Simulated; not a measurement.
## Structures of GaP: which is lowest?

Plane-wave DFT with scalar-relativistic PAW potentials, cutoff 420 eV, Γ-centred meshes chosen by cell and gap, Gaussian smearing with energies taken to zero width. Every cell was relaxed (cell and atoms) in a run of its own, within the symmetry of its start. Functional: PBE+D3(BJ).

Relaxed structures (starts from databases or built by putting these elements on another compound's sites):
A. F-43m, 2 atoms in the computed cell, a = 5.446 Å; sites (symmetry × multiplicity) Ga -43m × 4, P -43m × 4; start: built
B. R-3m, 4 atoms in the computed cell, a = 3.835 Å, c = 19.114 Å; sites (symmetry × multiplicity) Ga 3m × 6, P 3m × 6; start: database
C. P6_3mc, 4 atoms in the computed cell, a = 3.838 Å, c = 6.330 Å; sites (symmetry × multiplicity) Ga 3m. × 2, P 3m. × 2; start: database

**Question.** Rank them by energy. Could pressure change the order?

**Answer.**
| structure | group | E − E(lowest) (meV/atom) | V (Å³/atom) | gap on mesh (eV) |
| --- | --- | --- | --- | --- |
| A | F-43m | 0.0 | 20.19 | 1.59 |
| C | P6_3mc | 9.9 | 20.19 | 1.38 |
| B | R-3m | 132 | 20.29 | 0.77 |

A is lowest, 10 meV/atom under C. The two lowest differ in volume by under 3 %, too little for a first-order estimate of what pressure does to that pair (other pairs aren't weighed here); with rigid cells even 3 % in favour of the higher one would need about 3 GPa. Other structures may lie lower than all of these, and vibrations aren't counted.

Time and hardware: 3 timed runs behind this (PBE+D3(BJ) cell relaxation; inputs of 2 to 4 atoms) took 16 to 99 s of wall time each, on one thread of various AMD EPYC, Arm Neoverse and Intel Xeon processors. Launch command: `dft run input.yaml --threads 1 --pin off --max-ram 2560MiB --backend cpu --events-out ev --progress --plain --runs-dir out`. The hosts were shared, and the program was a development build.
